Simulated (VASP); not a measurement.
Crystal: SiC (Moissanite 3C).

```
Si C
1.0
     0.00000    2.17900    2.17900
     2.17900    0.00000    2.17900
     2.17900    2.17900    0.00000
Si C
1 1
Direct
  0.00000 0.00000 0.00000
  0.75000 0.75000 0.75000
```

Base run:

```yaml
Program: VASP 6.6.1
Functional: BLYP
Potentials_or_basis: VASP PAW PBE potentials, release 64 (Si, C)
Cutoff: 520 eV
k_mesh: 10 × 10 × 10
Occupations: fermi-dirac, width 0.05 eV
Spin: no spin polarisation
```

Its results: band gap on the k mesh 1.70 eV, indirect (least direct gap 4.84 eV).

**Question.** The run is repeated on the same cell with these changes: functional from BLYP to PBE-EpsX; k mesh from 10 × 10 × 10 to 5 × 5 × 5. What comes out?

**Answer.** Band gap on the k mesh 2.77 eV, indirect (least direct gap 5.92 eV).

Several settings changed at once, so the effect can't be laid on one alone.

Caveats: some runs use coarse meshes; an unscreened hybrid on a path of extra k points without a Coulomb cutoff has errors near the mesh points, so the bands along the path aren't reliable (some runs); an odd mesh through Γ misses points on the zone boundary, where band edges often lie (some runs).

Not every run made on this cell is shown here.

Wall-clock times with 2 atoms in the input: BLYP band structure, 20 s on one MPI rank of Intel Xeon Platinum 8375C (Ice Lake); PBE-EpsX band structure, 2.6 min on one MPI rank of Intel Xeon Platinum 8559C (Emerald Rapids). Launch command: `mpirun -np 1 vasp_std > vasp.out`. The times give a sense of scale, and aren't a controlled comparison. The hosts were shared with other jobs.
